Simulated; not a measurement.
## A series in volume per atom on SnSb

All results are calculated. Periodic Kohn-Sham DFT of a crystal at fixed atoms; pressure and stress are positive in compression; the energy is the free energy less that of spherical unpolarised free atoms; site moments are those in the method's own spheres, positive along +z.

Cell of the first row (space group R-3m, No. 166):
```
CELL_PARAMETERS angstrom
2.10950 1.21790 3.50080
-2.10950 1.21790 3.50080
0.00000 -2.43580 3.50080
ATOMIC_POSITIONS crystal
Sn 0.00000 0.00000 0.00000
Sb 0.50000 0.50000 0.50000
```

Settings of every row: method frozen-core PAW; functional LDA; relativity scalar; k mesh 12x12x12; filling fermi-dirac; smearing width 0.05 eV; wave cutoff 420 eV; paw set soft_2.

Atom start moment: 0 on all atoms.

Limits: PAW files made with PBE; no spin-orbit coupling on heavy atoms.

| row | volume per atom (Å³) | pressure (GPa) |
| --- | --- | --- |
| 1 | 26.982 | 1.328 |
| 2 | 27.556 | -0.065 |
| 3 | 28.13 | ? |
| 4 | 28.417 | -1.858 |
| 5 | 28.704 | -2.386 |
| 6 | 28.991 | -2.881 |
| 7 | 29.278 | -3.347 |
| 8 | 29.852 | -4.193 |
| 9 | 30.426 | -4.937 |

Question: what pressure should row 3 give?

Worked fit of pressure. Take u = (V_r/V)^(2/3) − 1 with V_r = 28.848 Å³ an atom, which is twice the finite (Eulerian) strain; such expansions in the strain, on which the Birch-Murnaghan equation of state is built, carry the rest volume and the bulk modulus. The shown rows have u = 0.04559, 0.03102, 0.01009, 0.00334, -0.00329, -0.00982, -0.02255, -0.03488. Least squares give pressure = −2.6383 + 74.683 × u + 259.68 × u² + 230 × u³ GPa; a parabola predicts inner rows, each left out in turn, worse (root mean square 0.0036 against 0.00017 GPa). All shown rows lie on it to the printed digit. The pressure vanishes at u = 0.0317, or V = 27.53 Å³ an atom, and there the bulk modulus at fixed shape and fractions is B = −V dP/dV = (2/3)(1 + u) dP/du = 63.2 GPa. Letting shape and atoms relax would as a rule lower it, by much in layered, chain or molecular crystals. The withheld row has u = 0.01694, so the fit gives −2.6383 + 74.683 × (0.01694) + 259.68 × (0.01694)² + 230 × (0.01694)³ = -1.298 GPa.

The calculation gave -1.297 GPa. The fit lies 0.001 GPa (0.016 % of the column's range) below it, one unit of the last digit.

Timing: 9 timed runs behind this (inputs of 2 atoms) needed 11 to 26 s of wall time each (median 13 s), on one thread of Arm Neoverse V1 or Arm Neoverse V2. Launch command: `dft run input.yaml --threads 1 --pin off --max-ram 3072MiB --backend cpu --events-out ev --progress --plain --runs-dir out`. The hosts were shared, so the times are rough. The program was a development build.
